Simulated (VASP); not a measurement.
Wanted: the native input for a VASP 6.6.1 run.

| Item | Value |
| --- | --- |
| Task | single point |
| Functional | PBE |
| Potentials or basis | VASP PAW PBE potentials, release 64 (Al, Pt) |
| Cutoff | 520 eV |
| k mesh | 12 × 12 × 12 |
| Occupations | gaussian, width 0.1 eV |
| Spin | no spin polarisation |
| Dipole correction | no |
| Further INCAR settings | ALGO = Normal; EDIFF = 1e-06; NBANDS = 15 |

The structure of Al2Pt lies in POSCAR:

```
Al2Pt
1.0
    0.0000000000      3.0904436776      3.0904436776
    3.0904436776      0.0000000000      3.0904436776
    3.0904436776      3.0904436776      0.0000000000
Al Pt
2 1
Direct
    0.2500000000      0.2500000000      0.2500000000
    0.7500000000      0.7500000000      0.7500000000
    0.0000000000      0.0000000000      0.0000000000
```

The cell isn't the ideal one: In replaced by Al, lengths x 0.940, strained and moved within the space group.

One way to write it, as run:

INCAR

```
SYSTEM = Al2Pt
PREC = Accurate
ENCUT = 520
EDIFF = 1E-6
ISMEAR = 0
SIGMA = 0.1
LREAL = .False.
LASPH = .True.
NELM = 100
ALGO = Normal
ISIF = 2
LWAVE = .False.
LCHARG = .False.
GGA = PE
NBANDS = 15
```

KPOINTS

```
regular mesh
0
Gamma
  12 12 12
  0 0 0
```

Potentials or basis: VASP PAW PBE potentials, release 64 (Al, Pt).

The run is started by

```console
$ cat potpaw_PBE.64/Al/POTCAR potpaw_PBE.64/Pt/POTCAR > POTCAR
$ mpirun -np 1 vasp_std > vasp.out
```

It gave:

The pressure is -11.7 GPa and the band gap on the k mesh is none (metal or under the smearing width).

Run time: 32 s on 1 thread of Intel(R) Xeon(R) 6975P-C (Granite Rapids) (shared host), peak memory 0.24 GiB.
